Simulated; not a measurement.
SCF log, NbO₂

NbO₂ is taken as an experimental structure (space group P4_2/mnm), 6 atoms in the cell. Source: COD entry 1548821, which need not be the ambient phase.

Level of theory: DFT, LDA, PAW, plane waves, scalar-relativistic.

Input file:

```yaml
crystal:
  lattice:
    - [4.8463, 0.0, 0.0]
    - [0.0, 4.8463, 0.0]
    - [0.0, 0.0, 3.0315]
  atoms:
    - { symbol: Nb, position: [0.0, 0.0, 0.0] }
    - { symbol: Nb, position: [0.5, 0.5, 0.5] }
    - { symbol: O, position: [0.2924, 0.2924, 0.0] }
    - { symbol: O, position: [0.2076, 0.7924, 0.5] }
    - { symbol: O, position: [0.7076, 0.7076, 0.0] }
    - { symbol: O, position: [0.7924, 0.2076, 0.5] }
hamiltonian:
  xc: lda
  pseudopotentials: { kind: paw }
basis:
  ecutwfc: 420
kpoints:
  mp_grid: { grid: [5, 5, 7] }
scf:
  occupations: { method: fermi_dirac, width: 0.03 }
  lower_state_search: "off"
output:
  forces: true
  stress: true
```

Program output, abridged:

```
Pseudopotentials: kind: paw
Pseudopotential: Nb, paw, valence charge 13, recommended cutoff 420 eV (normal), Nb.paw
Pseudopotential: O, paw, valence charge 6, recommended cutoff 420 eV (normal), O.paw
Functional definition: SPW92
Crystal: 6 atoms, lattice volume = 71.200 Å³
Basis set: ecut = 420 eV, 1375 PW (Γ)
Bands: 31, of which v1, the nominal top of the filled ones, is band 25 counted from 1 (24 counted from 0)
Symmetry: 16 space group operations
Space group: P42/mnm (ITA 136), of the structure as read, at distance tolerance 4.1e-5 Å
k-points: 24 of 175
Non-local potential: Nb, projectors of the file, l = 0: 3, l = 1: 2, l = 2: 2, l = 3: 1
Non-local potential: O, projectors of the file, l = 0: 2, l = 1: 2, l = 2: 1
PAW frozen core: Nb, regenerated for the run's functional, and the local potential with it (the file was generated under x = pbe(κ = 0.804, μ = 0.2195149727645171), c = pbe(β = 0.06672455060314922))
PAW frozen core: O, regenerated for the run's functional, and the local potential with it (the file was generated under x = pbe(κ = 0.804, μ = 0.2195149727645171), c = pbe(β = 0.06672455060314922))
Initial density: superposition of atomic densities (neutral atoms: chi_scale 0, normalization atom), corrected by the library's trained network
Initial wavefunctions: pseudopotential atomic-orbital guess
Functional: x = slater, c = lda
SCF iter   1: F=—  HF=-11111.743407 eV  |F-HF|=—  |Δ(HF+E_count)|=         —  Δρ=1.78e-2  dr2=1.74e-1  ethr=1.77e-3  ⟨swp⟩=6.1  Hψ=3196  notcnv=0
preconditioner: auto → LDOS  [insulator: Δε(μ)=0.089 eV  Ē_g=10.271 eV  σ=0.030 eV  W_gap=0.63  n_scr=18 (ndim 8)  ℏωp=25.7 eV  f_vac=0.034  D(μ)=2.87/eV (n_scr^D=22)  ε∞_Penn≈7.2  β→1.0]
SCF iter   2: F=—  HF=-11111.736605 eV  |F-HF|=—  |Δ(HF+E_count)|=   6.80e-3  Δρ=1.74e-2  dr2=1.50e-1  ethr=3.48e-4  ⟨swp⟩=2.0  Hψ=1475  notcnv=0  defer=10
SCF iter   3: F=—  HF=-11111.699646 eV  |F-HF|=—  |Δ(HF+E_count)|=   3.70e-2  Δρ=1.46e-3  dr2=1.21e-3  ethr=3.01e-4  ⟨swp⟩=2.0  Hψ=1274  notcnv=0  defer=10
SCF iter   4: F=—  HF=-11111.699372 eV  |F-HF|=—  |Δ(HF+E_count)|=   2.74e-4  Δρ=1.95e-4  dr2=2.02e-5  ethr=2.42e-6  ⟨swp⟩=2.1  Hψ=1168  notcnv=0  defer=10
SCF iter   5: F=—  HF=-11111.699370 eV  |F-HF|=—  |Δ(HF+E_count)|=   2.11e-6  Δρ=5.48e-5  dr2=1.24e-6  ethr=4.04e-8  ⟨swp⟩=2.4  Hψ=1252  notcnv=0  defer=10
SCF iter   6: F=-11111.699370 eV  HF=-11111.699370 eV  |F-HF|=1.92e-8  |Δ(HF+E_count)|=   3.70e-7  Δρ=8.39e-6  dr2=3.33e-8  ethr=2.00e-10  ⟨swp⟩=5.0  Hψ=2681  notcnv=0
SCF 1 converged in 6 iterations: F = -11111.699370 eV  dr2 = 3.33e-8
  greatest PAW one-centre occupation: 0.997 electrons in one spin orbital (limit 2), on the Nb atom at site 0 (counted from 0), in its partial waves of l = 0
SCF converged after 6 iterations
Free energy (F): -11111.699370 eV
Harris-Foulkes:  -11111.699370 eV  (|F-HF|=1.92e-8)
Internal energy: -11111.689768 eV  (E = F + TS)
E sigma→0 (E₀):  -11111.694569 eV
Entropy (-TS):   -0.009602 eV (-1.600 meV/atom)
Fermi energy:    12.527636 eV
--- Per-component energies (eV) ---
  E_band       = -285.582234
  E_kinetic    = 1482.856653
  E_local      = -3114.390266  (includes V_loc(G=0)·N_el)
  E_nonlocal   = 441.818738
  E_hartree    = 1032.847385
  E_xc         = -636.889688
  E_vxc        = -795.575913  (∫ρ·V_xc dr)
  E_paw        = -6516.548378  (= ΣΔE_a)
  E_vpaw       = -365.999160  (= ΣTr[D̂ρ^β])
  E_aug_tail   = 0.010078  (compensation charges beyond the density's cutoff)
  E_ewald      = -3802.633363
  E_core_change = 1.239075  (= ΣΔE_core)
  E_smearing   = -0.009602  (= −TS)
  E_closure    = -0.000000  (closes the sum)
  Σ components = -11111.699370   (vs F -11111.699370, Δ=0.00e0)
--- Forces (eV/Å), atoms counted from 1 ---
  atom   1  Nb     0.00000000     0.00000000     0.00000000
  atom   2  Nb    -0.00000000    -0.00000000     0.00000000
  atom   3  O      0.21272093     0.21272093     0.00000000
  atom   4  O     -0.21272093     0.21272093     0.00000000
  atom   5  O     -0.21272093    -0.21272093     0.00000000
  atom   6  O      0.21272093    -0.21272093     0.00000000
  max |Σ_I F_I| component: 2.78e-17 eV/Å
--- Stress (GPa, compression-positive) ---
       -5.480795       0.000000       0.000000
        0.000000      -5.480795       0.000000
        0.000000       0.000000     -17.257838
  P = ⅓ Tr σ = -9.4065 GPa (-94.065 kbar)
```

The run took 0.91 s on 2 threads of AMD EPYC 9R14, on a shared host, peak memory 0.4 GiB.
